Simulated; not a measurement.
All cells below were computed with r2SCAN (plane-wave PAW, no spin polarisation, atoms fixed as given).

Question: Rank them by the largest force on an atom, smallest first.
A.
NaNbS2 (500 eV, 9×9×2 mesh on the cell that ran, as a rule the primitive one, methfessel-paxton 0.0236 eV)
```cif
data_structure
_symmetry_space_group_name_H-M 'P6_3/mmc'
_symmetry_Int_Tables_number 194
_cell_length_a 3.3178
_cell_length_b 3.3178
_cell_length_c 14.6666
_cell_angle_alpha 90.000
_cell_angle_beta 90.000
_cell_angle_gamma 120.000
_cell_volume 139.82
loop_
_atom_site_label
_atom_site_type_symbol
_atom_site_symmetry_multiplicity
_atom_site_Wyckoff_symbol
_atom_site_fract_x
_atom_site_fract_y
_atom_site_fract_z
_atom_site_occupancy
S1 S 4 f 0.33333 0.66667 0.64100 1
Nb1 Nb 2 b 0.00000 0.00000 0.75000 1
Na1 Na 2 a 0.00000 0.00000 0.50000 1
```
B.
Cs2SeBr6 (500 eV, 5×5×5 mesh on the cell that ran, as a rule the primitive one, gaussian 0.019 eV)
Space group Fm-3m (No. 225). a = 10.377 Å, b = 10.377 Å, c = 10.377 Å, α = 90.00°, β = 90.00°, γ = 90.00°
```
atom  site  symmetry       x       y       z
  Se    4a      m-3m  0.0000  0.0000  0.0000
  Cs    8c      -43m  0.2500  0.7500  0.7500
  Br   24e      4m.m  0.2400  0.0000  0.0000
```
C.
BaLi2Si (500 eV, 7×5×6 mesh on the cell that ran, as a rule the primitive one, fermi-dirac 0.0589 eV)
Space group Pmmn:1 (No. 59). a = 4.724 Å, b = 6.728 Å, c = 6.229 Å, α = 90.00°, β = 90.00°, γ = 90.00°
| atom | site | symmetry | x | y | z |
| --- | --- | --- | --- | --- | --- |
| Li | 4e | m.. | 0.0000 | 0.2500 | 0.5980 |
| Si | 2b | mm2 | 0.0000 | 0.5000 | 0.3020 |
| Ba | 2a | mm2 | 0.0000 | 0.0000 | 0.0980 |

Answer: A (0.09 eV/Å), C (0.73 eV/Å), B (0.91 eV/Å).

Origins: Cs2SeBr6, a known structure type with other elements, at an estimated volume; BaLi2Si, a database entry at a rescaled volume; NaNbS2, a known structure type with other elements, at an estimated volume.

Timing: 3 timed runs behind this (inputs of 8 to 9 atoms) took 55 to 87 s of wall time each, on one thread (processor not recorded). Launch command of the longest: `dft run input.yaml --threads 1 --pin off --max-ram 2560MiB --backend cpu --events-out ev --progress --plain --runs-dir out`. The program was a development build.
